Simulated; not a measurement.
# EuP2Rh2 (I4/mmm): reference runs

Aim: a first look at EuP2Rh2 with PBE, on the cell as given and on a disturbed one.

Everything below comes from runs of the program. Logs are shortened: lines on timing, memory, paths and dates and some standing lists are left out, and cuts for length are marked.

**1. The crystal as given**

Symmetry: I4/mmm, No. 139, tetragonal system. Conventional cell: a = 4.022 Å, b = 4.022 Å, c = 9.912 Å, α = 90.00°, β = 90.00°, γ = 90.00°. Eu (site symmetry 4/mmm) has 8 P at 3.07 Å and 8 Rh at 3.19 Å as nearest neighbours. Rh (site symmetry -4m2) is surrounded by 4 P at 2.41 Å. P (site symmetry 4mm) has 1 P at 2.29 Å and 4 Rh at 2.41 Å as nearest neighbours.

The cell comes from a database or a generator and needn't be the stable form of this composition.

**2. Single point, PBE, collinear spin, ferromagnetic start**

input.yaml

```yaml
crystal:
  lattice:
    - [-2.01094095, 2.01094095, 4.95597432]
    - [2.01094095, -2.01094095, 4.95597432]
    - [2.01094095, 2.01094095, -4.95597432]
  atoms:
    - { symbol: Eu, position: [0.0, 0.0, 0.0], spin: 7.0 }
    - { symbol: Rh, position: [0.25, 0.75, 0.5], spin: 0.6 }
    - { symbol: Rh, position: [0.75, 0.25, 0.5], spin: 0.6 }
    - { symbol: P, position: [0.38437821, 0.38437821, 0.0] }
    - { symbol: P, position: [0.61562179, 0.61562179, 0.0] }
hamiltonian:
  xc: pbe
  pseudopotentials: { kind: paw }
magnetization:
  spin_polarized: true
kpoints:
  mp_grid: { grid: [9, 9, 9] }
scf:
  occupations: { method: fermi_dirac, width: 0.05 }
output:
  forces: true
  stress: true
  eigenvalues: true
```

Potentials or basis: built-in PAW.

Started as:

```
> dft run input.yaml --threads 2 --pin off --max-ram 5120MiB --backend cpu --events-out ev --progress --plain --runs-dir out
```

Output:

```text
Warning: RAYON_NUM_THREADS=2 ignored (pool sized by the plan → 2); use --threads N
basis.fft_grid_basis auto: the FFT boxes are laid along the combinations [[1, 0, 1], [0, 1, 1], [0, 0, 1]] of the cell's own vectors, 4.022, 4.022 and 5.714 Å long. The dense box has 27×27×40 points. Along the cell's own vectors, as sized, it would have 40×40×40, 2.19 times as many. Of the 16 symmetry operations that the crystal satisfies within crystal.symmetry.tolerance (time reversal apart; of a slab, those that keep its plane) the dense box along the cell's own vectors carries 16, and the one as laid loses 12 of those. basis.fft_grid_basis: typed keeps the cell's own vectors: state it where this run's energies or levels are differenced outside the engine with another run's, or held beside a run that keeps those vectors.
Engine: dft, aarch64-unknown-linux-gnu
Pseudopotentials: kind: paw
Pseudopotential: Eu, paw, valence charge 17, recommended cutoff 420 eV (normal), Eu.paw
Pseudopotential: Rh, paw, valence charge 17, recommended cutoff 420 eV (normal), Rh.paw
Pseudopotential: P, paw, valence charge 5, recommended cutoff 420 eV (normal), P.paw
Functional definition: PBE
  parameter kappa = 0.804
  parameter beta = 0.06672455060314922
  exchange = pbe_x(kappa = kappa, mu = beta*pi^2/3)
  correlation = pbe_c(beta = beta)
Crystal: 5 atoms, lattice volume = 80.166 Å³
Basis set: ecut = 420 eV, 1621 PW (Γ), FFT grids on a1+a3, a2+a3, a3, exchange–correlation on 54×54×80 points (8 copies of the dense FFT grid, shifted against one another)
Bands: 42, of which v1, the nominal top of the filled ones, is band 31 counted from 1 (30 counted from 0)
Symmetry: 16 space group operations
Space group: I4/mmm (ITA 139), of the structure as read, at distance tolerance 4.3e-5 Å
Magnetic group: BNS 139.531 (UNI 1191), of the structure as read, at distance tolerance 4.3e-5 Å
k-points: 75 of 729
Non-local potential: Eu, projectors of the file, l = 0: 3, l = 1: 2, l = 2: 2, l = 3: 3
Non-local potential: Rh, projectors of the file, l = 0: 3, l = 1: 2, l = 2: 2, l = 3: 1
Non-local potential: P, projectors of the file, l = 0: 2, l = 1: 2, l = 2: 2
PAW form: soft (Blöchl's): semilocal exchange-correlation on the pseudo side does not see the compensation charge
PAW one-centre angular grid: Eu, 590 points (default); XC on 64 Gauss nodes
PAW one-centre angular grid: Rh, 590 points (default); XC on 64 Gauss nodes
PAW one-centre angular grid: P, 110 points (default); XC on 64 Gauss nodes
Initial density: superposition of atomic densities (chi_scale 0.1, normalization cell)
Starting moments: Σ|m| = 8.2 μB on 3 of 5 sites
Initial wavefunctions: pseudopotential atomic-orbital guess
Functional: x = pbe(κ = 0.804, μ = 0.2195149727645171), c = pbe(β = 0.06672455060314922)
SCF iter   1: F=—  HF=-23090.015306 eV  |F-HF|=—  |Δ(HF+E_count)|=         —  Δρ=6.06e-2 (↑6.06e-2 ↓3.06e-2)  dr2=6.36e0  dr2_m=5.18e-1  M=6.683 μB ∫|m|=6.790 μB  β_m=0.30  ethr=3.10e-3  ⟨swp⟩=6.7  Hψ=25608  notcnv=0  defer=2
Mixer restart at iter 1: flushing history
preconditioner: auto → Kerker (q_TF=auto, 2.607 Å⁻¹)  [metal: Δε(μ)=0.010 eV  Ē_g=9.595 eV  σ=0.050 eV  W_gap=0.05  n_scr=32 (ndim 8)  ℏωp=27.2 eV  f_vac=0.000  D(μ)=4.47/eV (n_scr^D=36)]
spin=Collinear: Kerker preconditioning applied to the charge; magnetization (m = ρ↑ − ρ↓) channel mixes plain (no charge-response kernel on spin).
SCF iter   2: F=—  HF=-23088.774827 eV  |F-HF|=—  |Δ(HF+E_count)|=    1.24e0  Δρ=3.55e-2 (↑3.55e-2 ↓1.84e-2)  dr2=1.72e0  dr2_m=2.46e-1  M=6.653 μB ∫|m|=6.759 μB  β_m=0.46  ethr=3.10e-3  ⟨swp⟩=2.1  Hψ=10607  notcnv=0  defer=369
SCF iter   3: F=—  HF=-23088.515294 eV  |F-HF|=—  |Δ(HF+E_count)|=   2.60e-1  Δρ=1.03e-2 (↑1.03e-2 ↓1.01e-2)  dr2=8.83e-2  dr2_m=4.01e-2  M=6.605 μB ∫|m|=6.751 μB  β_m=0.73  ethr=2.82e-3  ⟨swp⟩=2.1  Hψ=9927  notcnv=0  defer=373
SCF iter   4: F=—  HF=-23088.710576 eV  |F-HF|=—  |Δ(HF+E_count)|=   1.95e-1  Δρ=2.85e-3 (↑2.29e-3 ↓2.85e-3)  dr2=1.15e-2  dr2_m=2.10e-3  M=6.580 μB ∫|m|=6.796 μB  β_m=0.74  ethr=1.45e-4  ⟨swp⟩=3.3  Hψ=13423  notcnv=0  defer=341
SCF iter   5: F=—  HF=-23088.727354 eV  |F-HF|=—  |Δ(HF+E_count)|=   1.68e-2  Δρ=3.85e-3 (↑3.85e-3 ↓8.29e-4)  dr2=1.45e-2  dr2_m=2.32e-3  M=6.599 μB ∫|m|=6.851 μB  β_m=0.87  ethr=1.89e-5  ⟨swp⟩=2.3  Hψ=11367  notcnv=0  defer=344
SCF iter   6: F=—  HF=-23088.738426 eV  |F-HF|=—  |Δ(HF+E_count)|=   1.11e-2  Δρ=1.75e-3 (↑1.75e-3 ↓4.93e-4)  dr2=4.68e-3  dr2_m=4.55e-4  M=6.618 μB ∫|m|=6.870 μB  β_m=0.94  ethr=1.89e-5  ⟨swp⟩=2.1  Hψ=11100  notcnv=0  defer=344
SCF iter   7: F=—  HF=-23088.739936 eV  |F-HF|=—  |Δ(HF+E_count)|=   1.51e-3  Δρ=4.00e-4 (↑4.00e-4 ↓2.80e-4)  dr2=4.73e-4  dr2_m=2.51e-5  M=6.622 μB ∫|m|=6.881 μB  β_m=0.97  ethr=7.68e-6  ⟨swp⟩=2.1  Hψ=11540  notcnv=0  defer=340
SCF iter   8: F=—  HF=-23088.739877 eV  |F-HF|=—  |Δ(HF+E_count)|=   5.93e-5  Δρ=9.42e-5 (↑9.42e-5 ↓6.01e-5)  dr2=8.31e-6  dr2_m=9.89e-7  M=6.620 μB ∫|m|=6.882 μB  β_m=0.98  ethr=7.76e-7  ⟨swp⟩=2.0  Hψ=10021  notcnv=0  defer=345
SCF iter   9: F=—  HF=-23088.738963 eV  |F-HF|=—  |Δ(HF+E_count)|=   9.15e-4  Δρ=5.81e-5 (↑5.81e-5 ↓5.27e-5)  dr2=1.16e-5  dr2_m=5.02e-7  M=6.618 μB ∫|m|=6.881 μB  β_m=0.99  ethr=1.36e-8  ⟨swp⟩=2.0  Hψ=9770  notcnv=0  defer=344
SCF iter  10: F=—  HF=-23088.738963 eV  |F-HF|=—  |Δ(HF+E_count)|=   2.29e-8  Δρ=1.61e-5 (↑1.61e-5 ↓1.19e-5)  dr2=7.13e-7  dr2_m=7.73e-9  M=6.618 μB ∫|m|=6.881 μB  β_m=1.00  ethr=1.36e-8  ⟨swp⟩=2.0  Hψ=9703  notcnv=0  defer=343
SCF iter  11: F=—  HF=-23088.738963 eV  |F-HF|=—  |Δ(HF+E_count)|=   1.83e-7  Δρ=6.36e-6 (↑6.36e-6 ↓4.87e-6)  dr2=1.07e-7  dr2_m=1.04e-9  M=6.618 μB ∫|m|=6.881 μB  β_m=1.00  ethr=1.17e-9  ⟨swp⟩=2.1  Hψ=8509  notcnv=0  defer=343
SCF iter  12: F=—  HF=-23088.738963 eV  |F-HF|=—  |Δ(HF+E_count)|=  1.78e-10  Δρ=1.58e-6 (↑1.58e-6 ↓8.48e-7)  dr2=4.17e-9  dr2_m=4.01e-10  M=6.618 μB ∫|m|=6.881 μB  β_m=1.00  ethr=1.75e-10  ⟨swp⟩=2.0  Hψ=9581  notcnv=0  defer=343
SCF iter  13: F=-23088.738963 eV  HF=-23088.738963 eV  |F-HF|=1.71e-8  |Δ(HF+E_count)|=   2.06e-9  Δρ=3.99e-6 (↑3.99e-6 ↓7.77e-7)  dr2=1.75e-8  dr2_m=2.77e-9  M=6.618 μB ∫|m|=6.881 μB  ethr=6.83e-12  ⟨swp⟩=9.2  Hψ=24860  notcnv=0
SCF 1 converged in 13 iterations: F = -23088.738963 eV  dr2 = 1.75e-8
SCF converged after 13 iterations
Magnetization: 6.6179 μB (33.8090 up, 27.1910 down)
Absolute magnetization: 6.8813 μB (∫|ρ↑−ρ↓|, with the PAW one-centre terms)
Spin contamination: 0.2124 ħ² per cell (⟨S²⟩ above its minimum at these occupations)
Per-site moments (μB) at R_I (Å): [(6.572838471178441, 1.2647796472486268), (-0.044456155719480785, 0.9949696741685675), (-0.04445615571948112, 0.9949696741685675), (-0.016073817067757287, 0.9454807264195141), (-0.01607381706775767, 0.9454807264195141)]
Free energy (F): -23088.738963 eV
Harris-Foulkes:  -23088.738963 eV  (|F-HF|=1.71e-8)
Internal energy: -23088.703842 eV  (E = F + TS)
E sigma→0 (E₀):  -23088.721403 eV
Entropy (-TS):   -0.035121 eV (-7.024 meV/atom)
Fermi energy:    16.934715 eV
--- Per-component energies (eV) ---
  E_band       = -179.536374
  E_kinetic    = 1660.736938
  E_local      = -6074.312997  (includes V_loc(G=0)·N_el)
  E_nonlocal   = 1233.438760
  E_hartree    = 2332.879958
  E_xc         = -753.887914
  E_vxc        = -894.737501  (∫ρ·V_xc dr)
  E_paw        = -14693.696377  (= ΣΔE_a)
  E_vpaw       = -770.424115  (= ΣTr[D̂ρ^β])
  E_aug_tail   = 0.001803  (compensation charges beyond the density's cutoff)
  E_ewald      = -6793.864014
  E_smearing   = -0.035121  (= −TS)
  E_closure    = 0.000000  (closes the sum)
  Σ components = -23088.738963   (vs F -23088.738963, Δ=0.00e0)
--- Forces (eV/Å), atoms counted from 1 ---
  atom   1  Eu    -0.00000000     0.00000000     0.00000000
  atom   2  Rh    -0.00000000     0.00000000     0.00000000
  atom   3  Rh     0.00000000     0.00000000     0.00000000
  atom   4  P     -0.00000000     0.00000000     0.10825920
  atom   5  P     -0.00000000    -0.00000000    -0.10825920
  max |Σ_I F_I| component: 2.43e-17 eV/Å
--- Stress (GPa, compression-positive) ---
        1.121027       0.000000      -0.000000
        0.000000       1.121027      -0.000000
        0.000000      -0.000000       1.897974
  P = ⅓ Tr σ = 1.3800 GPa (13.800 kbar)
--- Band table (eV; the first three rows and the last of 150) ---
  k-point 0 ↑: bands = ["-61.8941", "-61.8562", "-29.9501", "-29.9501", "-29.7811", "-29.7421", "-29.7421", "-29.7312", "-24.1374", "-2.9516", "-2.8686", "-2.8686", "3.3678", "6.4374", "9.2939", "11.3210", "11.3210", "12.0454", "12.9109", "13.4532", "13.4532", "14.2680", "14.5282", "15.6134", "15.6134", "15.6237", "16.1871", "16.1871", "16.3820", "16.4756", "16.5558", "16.6224", "16.6224", "16.7232", "16.9405", "17.9866", "17.9866", "19.3719", "20.1075", "20.7435", "22.5974", "22.7458"]
  k-point 1 ↑: bands = ["-61.8919", "-61.8584", "-29.9534", "-29.9236", "-29.7781", "-29.7702", "-29.7398", "-29.7340", "-24.1353", "-2.9455", "-2.9125", "-2.8909", "3.5586", "6.4560", "9.5040", "10.9646", "11.4457", "12.2617", "12.6847", "13.0709", "13.8186", "14.1708", "14.4878", "15.2874", "15.2946", "15.5190", "16.0163", "16.2139", "16.4372", "16.5017", "16.5740", "16.6111", "16.6716", "16.6937", "17.1099", "17.2949", "18.6252", "19.7007", "20.5414", "21.5915", "21.7873", "22.5006"]
  k-point 2 ↑: bands = ["-61.8862", "-61.8640", "-29.9621", "-29.8562", "-29.8410", "-29.7704", "-29.7414", "-29.7333", "-24.1300", "-2.9982", "-2.9470", "-2.9307", "3.9507", "6.5073", "9.8873", "10.6135", "11.7702", "12.1478", "12.5758", "12.6947", "13.8438", "14.1995", "14.2924", "14.8028", "14.8680", "15.2825", "15.7847", "16.3634", "16.4740", "16.5329", "16.6070", "16.6153", "16.6539", "16.6667", "16.7464", "17.3313", "20.0783", "20.2411", "20.7495", "20.9441", "21.1353", "22.5859"]
  k-point 74 ↓: bands = ["-61.9305", "-61.8949", "-29.9854", "-29.9849", "-29.8143", "-29.7902", "-29.7897", "-29.7668", "-21.1823", "-0.9036", "-0.7433", "-0.6773", "4.0414", "5.6735", "9.9668", "11.4393", "11.4471", "12.1422", "12.5090", "12.5260", "12.6538", "13.8938", "15.0891", "15.4902", "15.8231", "16.4847", "16.8587", "18.6106", "18.9075", "19.6109", "19.9751", "19.9828", "20.1491", "20.7891", "20.8211", "20.8395", "21.1380", "21.3381", "21.3593", "21.3896", "21.6604", "21.8124"]
```

It took 27 s on 2 threads of Arm Neoverse V1, shared host; peak memory 0.67 GiB.

What came out:

- Free energy: -23088.7390 eV
- Pressure: 1.4 GPa
- Largest force: 0.108 eV/Å
- Band gap on the k mesh: none (metal or under the smearing width)
- Net moment: 6.62 μB per cell
- Absolute moment: 6.88 μB per cell
- Site moments: Eu +6.57; Rh -0.04; P -0.02 μB

Forces on the atoms (eV/Å):
```
Eu   0.000  0.000  0.000
Rh   0.000  0.000  0.000
Rh   0.000  0.000  0.000
P    0.000  0.000  0.108
P    0.000  0.000 -0.108
```

Caveat: spin-orbit coupling is left out, which moves the levels of the heavy elements; a cell with one magnetic atom can't hold antiferromagnetic order, which such compounds often take; without U or exact exchange the f levels are misplaced, which can close gaps and shift moments and volumes. The state reached can hang on the start; a lower one may exist.

**3. Single point, PBE, collinear spin, ferromagnetic start (atoms moved at random, drawn with an rms of 0.05 Å)**

input.yaml

```yaml
crystal:
  lattice:
    - [-2.01094095, 2.01094095, 4.95597432]
    - [2.01094095, -2.01094095, 4.95597432]
    - [2.01094095, 2.01094095, -4.95597432]
  atoms:
    - { symbol: Eu, position: [0.002869, 0.014338, 0.009336], spin: 7.0 }
    - { symbol: Rh, position: [0.245727, 0.758199, 0.506491], spin: 0.6 }
    - { symbol: Rh, position: [0.755455, 0.249575, 0.503631], spin: 0.6 }
    - { symbol: P, position: [0.392698, 0.378097, 0.013715] }
    - { symbol: P, position: [0.604143, 0.616559, -0.015942] }
hamiltonian:
  xc: pbe
  pseudopotentials: { kind: paw }
magnetization:
  spin_polarized: true
kpoints:
  mp_grid: { grid: [9, 9, 9] }
scf:
  occupations: { method: fermi_dirac, width: 0.05 }
output:
  forces: true
  stress: true
  eigenvalues: true
```

Potentials or basis: built-in PAW.

Started as:

```
> dft run input.yaml --threads 2 --pin off --max-ram 5120MiB --backend cpu --events-out ev --progress --plain --runs-dir out
```

Output:

```text
Warning: RAYON_NUM_THREADS=2 ignored (pool sized by the plan → 2); use --threads N
basis.fft_grid_basis auto: the FFT boxes are laid along the combinations [[1, 0, 1], [0, 1, 1], [0, 0, 1]] of the cell's own vectors, 4.022, 4.022 and 5.714 Å long. The dense box has 27×27×40 points. Along the cell's own vectors, as sized, it would have 40×40×40, 2.19 times as many. basis.fft_grid_basis: typed keeps the cell's own vectors: state it where this run's energies or levels are differenced outside the engine with another run's, or held beside a run that keeps those vectors.
[... 86 lines left out ...]
  k-point 1 ↑: bands = ["-61.9488", "-61.9146", "-30.0291", "-29.9890", "-29.8517", "-29.8302", "-29.7931", "-29.7774", "-24.1036", "-2.9302", "-2.8732", "-2.8529", "3.6904", "6.2905", "9.5601", "10.9158", "11.3939", "12.1363", "12.5536", "12.9464", "13.7022", "14.2972", "14.4335", "15.1655", "15.2733", "15.4575", "16.1131", "16.3219", "16.5013", "16.5526", "16.6178", "16.6587", "16.7146", "16.7307", "17.0463", "17.4520", "18.8248", "19.7793", "20.6757", "21.5409", "21.8475", "22.3597"]
  k-point 2 ↑: bands = ["-61.9432", "-61.9202", "-30.0372", "-29.9242", "-29.9064", "-29.8369", "-29.7937", "-29.7775", "-24.0984", "-2.9584", "-2.9172", "-2.9046", "4.1006", "6.3523", "9.9116", "10.6298", "11.7291", "12.0138", "12.4215", "12.5999", "13.9322", "14.1113", "14.2209", "14.7094", "14.7995", "15.2006", "15.8884", "16.4674", "16.5312", "16.5809", "16.6424", "16.6669", "16.6900", "16.7114", "16.8512", "17.2663", "20.1926", "20.3214", "20.6849", "20.9807", "21.1111", "22.4495"]
  k-point 364 ↓: bands = ["-61.9632", "-61.9481", "-30.0554", "-29.9849", "-29.9117", "-29.8405", "-29.8226", "-29.8122", "-21.1352", "-0.9465", "-0.7549", "-0.7512", "4.4516", "6.2706", "10.2051", "10.9431", "11.5730", "12.0164", "12.3264", "12.8914", "13.5215", "13.9361", "14.1407", "14.4247", "14.8970", "15.1431", "16.2270", "17.0783", "17.5640", "19.1627", "20.4718", "20.7780", "21.0595", "21.0933", "21.1760", "21.1916", "21.2621", "21.5957", "21.7447", "22.2410", "22.3769", "22.8300"]
```

Wall time 3.7 min (2 threads of Arm Neoverse V1, shared host); peak memory 1.7 GiB.

What came out:

```yaml
Free_energy: -23088.6511 eV
Pressure: 3.2 GPa
Largest_force: 0.996 eV/Å
Band_gap_on_the_k_mesh: none (metal or under the smearing width)
Net_moment: 6.67 μB per cell
Absolute_moment: 6.86 μB per cell
Site_moments: Eu +6.57; Rh -0.03; P -0.01 μB
```

Forces in eV/Å, atoms in the order of the input:
```
Eu  -0.226  0.008 -0.393
Rh  -0.422 -0.005  0.143
Rh   0.246 -0.030  0.005
P    0.256 -0.452  0.849
P    0.145  0.480 -0.605
```

Caveat: spin-orbit coupling is left out, which moves the levels of the heavy elements; a cell with one magnetic atom can't hold antiferromagnetic order, which such compounds often take; without U or exact exchange the f levels are misplaced, which can close gaps and shift moments and volumes.
